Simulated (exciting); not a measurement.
# NbRh: equation of state with PBEsol

Crystal: NbRh.

```xyz
2
Lattice="2.8420 0.0000 0.0000 0.0000 2.8420 0.0000 0.0000 0.0000 3.8090" Properties=species:S:1:pos:R:3 pbc="T T T"
Rh    1.4210    1.4210    1.9045
Nb    0.0000    0.0000    0.0000
```

```
Program                                  : exciting sodium
Task                                     : equation of state
Functional                               : PBEsol
Potentials or basis                      : all-electron LAPW+lo, shipped species files, valence relativity iora*
rgkmax                                   : 9
k mesh                                   : 9 × 9 × 7
Occupations                              : fermi-dirac, width 0.05 eV
Spin                                     : no spin polarisation
gmaxvr (cutoff of density and potential) : 14 1/bohr
lmaxapw (and lmaxmat)                    : 10
lmaxvr                                   : 8
nempty                                   : 18
Valence relativity                       : iora*
Muffin-tin radii                         : Rh 2.3, Nb 2.3 bohr
```

- Equilibrium volume: 15.34 Å³/atom
- Bulk modulus at fixed shape and positions: 243 GPa
- Pressure derivative of the bulk modulus: 4.1

Energy against volume, from the lowest point:
| volume (Å³/atom) | energy (meV/atom) |
| --- | --- |
| 14.460 | 41.88 |
| 14.767 | 16.94 |
| 15.075 | 3.45 |
| 15.383 | 0.00 |
| 15.690 | 5.91 |
| 15.998 | 20.23 |
| 16.306 | 41.88 |

Caveat: the cell was scaled at fixed shape and fractional positions, which overstates the stiffness of a crystal with free parameters, most of all of layers and chains.
